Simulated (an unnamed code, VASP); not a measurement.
This is a calculation of MgO2 for VASP 6.6.1.

INCAR

```
PREC     = Accurate       # precision mode
ENCUT    = 520            # plane-wave cutoff, eV
EDIFF    = 1E-7           # SCF threshold, eV
ISMEAR   = 0              # smearing method
SIGMA    = 0.012          # smearing width, eV
LREAL    = F              # projectors in reciprocal space
LASPH    = T              # aspherical terms in the spheres
NELM     = 60             # most SCF steps
ALGO     = Normal         # electronic algorithm
ISIF     = 2              # what is computed and relaxed
LWAVE    = F              # write WAVECAR
LCHARG   = T              # write CHGCAR
GGA      = PE             # functional
LELF     = T              # ELF
LVHAR    = T
```

Contents of KPOINTS:

```
Automatic mesh
0
Gamma
  6 6 6
```

File POSCAR:

```
MgO2
1.0
    4.8286124700      0.0000000000      0.0000000000
    0.0000000000      4.8286124700      0.0000000000
    0.0000000000      0.0000000000      4.8286124700
Mg O
4 8
Direct
    0.0000000000      0.0000000000      0.0000000000
    0.5000000000      0.0000000000      0.5000000000
    0.5000000000      0.5000000000      0.0000000000
    0.0000000000      0.5000000000      0.5000000000
    0.5894244400      0.9105755600      0.0894244400
    0.9105755600      0.0894244400      0.5894244400
    0.0894244400      0.5894244400      0.9105755600
    0.4105755600      0.4105755600      0.4105755600
    0.5894244400      0.5894244400      0.5894244400
    0.9105755600      0.4105755600      0.0894244400
    0.0894244400      0.9105755600      0.4105755600
    0.4105755600      0.0894244400      0.9105755600
```

Potentials or basis: VASP PAW PBE potentials, release 64 (Mg, O).

The run is started by

```bash
$ cat potpaw_PBE.64/Mg/POTCAR potpaw_PBE.64/O/POTCAR > POTCAR
$ mpirun -np 1 vasp_std > vasp.out
```

Problem. Translate it to the unnamed code. Potentials there: unnamed-code PAW.

Solution. As run (the cutoff follows the program's own potentials):

Contents of input.yaml:

```yaml
crystal:
  lattice:
    - [4.82861247, 0.0, 0.0]
    - [0.0, 4.82861247, 0.0]
    - [0.0, 0.0, 4.82861247]
  atoms:
    - { symbol: Mg, position: [0.0, 0.0, 0.0] }
    - { symbol: Mg, position: [0.5, 0.0, 0.5] }
    - { symbol: Mg, position: [0.5, 0.5, 0.0] }
    - { symbol: Mg, position: [0.0, 0.5, 0.5] }
    - { symbol: O, position: [0.58942444, 0.91057556, 0.08942444] }
    - { symbol: O, position: [0.91057556, 0.08942444, 0.58942444] }
    - { symbol: O, position: [0.08942444, 0.58942444, 0.91057556] }
    - { symbol: O, position: [0.41057556, 0.41057556, 0.41057556] }
    - { symbol: O, position: [0.58942444, 0.58942444, 0.58942444] }
    - { symbol: O, position: [0.91057556, 0.41057556, 0.08942444] }
    - { symbol: O, position: [0.08942444, 0.91057556, 0.41057556] }
    - { symbol: O, position: [0.41057556, 0.08942444, 0.91057556] }
hamiltonian:
  xc: pbe
  pseudopotentials: { kind: paw }
kpoints:
  mp_grid: { grid: [6, 6, 6] }
scf:
  occupations: { method: gaussian, width: 0.012 }
output:
  forces: true
  stress: true
  eigenvalues: true
```

Potentials or basis: unnamed-code PAW.

Launch:

```bash
$ dft run input.yaml --threads 4 --pin off --max-ram 11264MiB --backend cpu --events-out ev --progress --plain --runs-dir out
```

Both were run:

|  | VASP | unnamed code | unnamed code less VASP |
| --- | --- | --- | --- |
| gap on the k mesh at the Fermi level (eV) | 3.95 | 3.98 | +0.029 |
| least direct gap on the mesh (eV) | 4.08 | 4.11 | +0.028 |
| pressure (GPa) | 5.3 | 5.6 | +0.28 |
| rms of the force components (eV/Å) | 0.040 | 0.038 | -0.0022 |

Atom by atom the forces differ by 0.079 eV/Å (rms over components). The two sets of potentials don't hold the same shells in valence.

Caveats: the pressure holds a Pulay correction of +0.9 GPa for the finite cutoff (unnamed code). A k mesh can miss the band edges. Expect the measured gap to be larger: semilocal functionals such as PBE lack the derivative discontinuity.

Time and hardware:

- unnamed code: 2.2 s of wall time on 4 threads of an Arm Neoverse V2, started by `dft run input.yaml --threads 4 --pin off --max-ram 11264MiB --backend cpu --events-out ev --progress --plain --runs-dir out`.

Each time is that of a single run on a shared host, so it is rough. A time includes anything else that the run computed. The unnamed code was a development build. These times show the scale of the cost.
